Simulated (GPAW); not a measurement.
The system is BaPbO3.

```
CELL_PARAMETERS angstrom
4.36222 0.00000 0.00000
0.00000 4.36222 0.00000
0.00000 0.00000 4.36222
ATOMIC_POSITIONS crystal
Pb 0.00000 0.00000 0.00000
Ba 0.50000 0.50000 0.50000
O 0.50000 0.00000 0.00000
O 0.00000 0.00000 0.50000
O 0.00000 0.50000 0.00000
```

The cell comes from a database or a generator and needn't be the stable form of this composition.

| Property | Result |
| --- | --- |
| Program | GPAW 26.7.0 |
| Task | relaxation of cell and atoms |
| Functional | PBEsol |
| Potentials or basis | PAW data sets generated in the run's folder for this functional |
| Cutoff | 800 eV |
| Basis | pw |
| k mesh | 5 × 5 × 5 |
| Occupations | fermi-dirac, width 0.05 eV |
| Spin | no spin polarisation |

At the start: pressure -6.1 GPa; volume 16.60 Å³/atom.

Q: Where does the relaxation end?

A: Over 4 steps the energy falls by 18.8 meV/atom and the volume is 15.65 Å³/atom (-5.7 %); space group Pm-3m (No. 221, to 0.05 Å).

Step by step:
```tsv
step	energy change (eV)	largest force (eV/Å)	pressure (GPa)	volume (Å³)
1	0.0000	0.0000	-6.09	83.01
2	-0.0160	0.0000	-5.61	82.56
3	-0.0926	0.0000	0.70	77.77
4	-0.0938	0.0000	-0.06	78.26
```

Final structure:
```yaml
crystal:
  lattice:
    - [4.27741, 0.00000, 0.00000]
    - [0.00000, 4.27741, 0.00000]
    - [0.00000, 0.00000, 4.27741]
  atoms:
    - { symbol: Pb, position: [0.00000, 0.00000, 0.00000] }
    - { symbol: Ba, position: [0.50000, 0.50000, 0.50000] }
    - { symbol: O, position: [0.50000, 0.00000, 0.00000] }
    - { symbol: O, position: [0.00000, 0.00000, 0.50000] }
    - { symbol: O, position: [0.00000, 0.50000, 0.00000] }
```

Caveat: the real-space grid changes only in steps as the cell moves.

The PBEsol cell relaxation behind this (5 atoms in its input) took 1.7 min on one thread of Arm Neoverse V2. The host was shared, so the time is rough.
